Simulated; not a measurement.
All numbers below come from DFT PBE, scalar-relativistic, plane waves, PAW. All cells share a 420 eV cutoff and Γ-centred k meshes spaced at most about 0.3 Å⁻¹ (about 0.25 or finer for metals, 2π included). No spin polarisation.

Each guess is relaxed in cell and atoms at zero pressure, on a coarse mesh first where it starts far from rest and then on a converged one. The steps can't lower the symmetry of the start, but it can rise. Energies are static (0 K, no zero-point motion).

This guess for In2Au isn't its lowest structure:

Space group F-43m (No. 216). a = 6.984 Å, b = 6.984 Å, c = 6.984 Å, α = 90.00°, β = 90.00°, γ = 90.00°
```json
{"atom": "In", "site": "4b", "symmetry": "-43m", "x": "0.5000", "y": "0.0000", "z": "0.0000"}
{"atom": "In", "site": "4d", "symmetry": "-43m", "x": "0.2500", "y": "0.2500", "z": "0.7500"}
{"atom": "Au", "site": "4c", "symmetry": "-43m", "x": "0.2500", "y": "0.2500", "z": "0.2500"}
```

Q: Where does the relaxation end?

A: F-43m at 28.4 Å³/atom → F-43m at 26.1 Å³/atom. Conventional cell: a = 6.794 Å. Around In on its first site lie 4 Au at 2.94 Å and 4 In at 2.94 Å; In on its second site is surrounded by 4 In at 2.94 Å and 6 Au at 3.40 Å; Au is surrounded by 4 In at 2.94 Å and 6 In at 3.40 Å.

```
CELL_PARAMETERS angstrom
0.00000 3.39679 3.39679
3.39679 0.00000 3.39679
3.39679 3.39679 0.00000
ATOMIC_POSITIONS crystal
In 0.50000 0.50000 0.50000
In 0.25000 0.25000 0.25000
Au 0.75000 0.75000 0.75000
```

Q: How far does this end lie above the lowest form of In2Au relaxed in the same way, and what is that form?

A: It lies 255 meV/atom above the lowest of the 5 forms computed, a structure that the Crystallography Open Database (COD) lists, of the fluorite type. Space group Fm-3m (No. 225), cubic, a = 6.696 Å. Around In lie 4 Au at 2.90 Å and 6 In at 3.35 Å; around Au lie 8 In at 2.90 Å. That form has 25.0 Å³/atom and no gap on its mesh, nor has the guess's end. Counting all near atoms (those within 1.25 times the shortest distance at each site; a plus sign parts nearer from farther groups; a slash parts the counts of unlike sites), the guess's end has In 8/4+6, Au 4+6 and the lowest form has In 4+6, Au 8.

Spin–orbit coupling, which can matter for Au, is left out. Some candidate types were left out of the draw beforehand, so a known form may be missing.
